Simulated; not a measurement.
LaMnO3:

```
CELL_PARAMETERS angstrom
3.94437 0.00000 0.00000
0.00000 3.94437 0.00000
0.00000 0.00000 3.94437
ATOMIC_POSITIONS crystal
La 0.00000 0.00000 0.00000
Mn 0.50000 0.50000 0.50000
O 0.50000 0.00000 0.50000
O 0.50000 0.50000 0.00000
O 0.00000 0.50000 0.50000
```

Measurements of this composition are mostly on another form, of space group No. 62.

- Program: an electronic-structure code
- Task: single point
- Functional: PBE
- Potentials or basis: built-in PAW
- Cutoff: 420 eV (not typed: the program's choice for these potentials)
- k mesh: 7 × 7 × 7
- Occupations: fermi-dirac, width 0.05 eV
- Spin: collinear spin, ferromagnetic start
- Starting moments: [0.0, 4.0, 0.0, 0.0, 0.0] μB

On this cell: pressure -4.2 GPa; largest force zero by symmetry; net moment 3.87 μB per cell; site moments La +0.02; Mn +3.15; O +0.06 μB; band gap on the k mesh none (metal or under the smearing width).

The same run follows on a disturbed copy (atoms moved at random, drawn with an rms of 0.05 Å):

```
CELL_PARAMETERS angstrom
3.94437 0.00000 0.00000
0.00000 3.94437 0.00000
0.00000 0.00000 3.94437
ATOMIC_POSITIONS crystal
La 0.99231 0.99196 0.00779
Mn 0.49111 0.50334 0.51083
O 0.50043 0.01348 0.50105
O 0.49616 0.50963 0.99206
O 0.00946 0.49806 0.50253
```

Question: What does the disturbed cell give?

Answer: The energy (extrapolated to zero smearing) moves by +16.3 meV/atom; pressure -3.3 GPa; largest force 1.186 eV/Å; net moment 3.86 μB per cell; site moments La +0.02; Mn +3.07; O +0.06 μB; band gap on the k mesh none (metal or under the smearing width).

Forces in eV/Å, atoms in the order of the input:
```
La  -0.006  0.069  0.030
Mn   0.786  0.260 -0.849
O    0.089 -0.665 -0.070
O    0.124  0.121  0.972
O   -0.992  0.215 -0.083
```

Stress tensor (GPa, compression positive):
```
-3.09  0.02  0.07
 0.02 -3.66  0.04
 0.07  0.04 -3.11
```

Caveats: a cell with one magnetic atom can't hold antiferromagnetic order, which such compounds often take; semilocal functionals often make such compounds metallic where correlation or magnetic order opens a gap, which also shifts bond lengths.

Of two timed runs behind this (PBE single point; inputs of 5 atoms), the shorter needed 6.8 s of wall time and the longer 58 s, on one thread of Intel Xeon at 2.3 GHz. Launch command: `dft run input.yaml --threads 1 --pin off --max-ram 3584MiB --backend cpu --events-out ev --progress --plain --runs-dir out`. The hosts were shared, so the times are rough. The program was a development build.
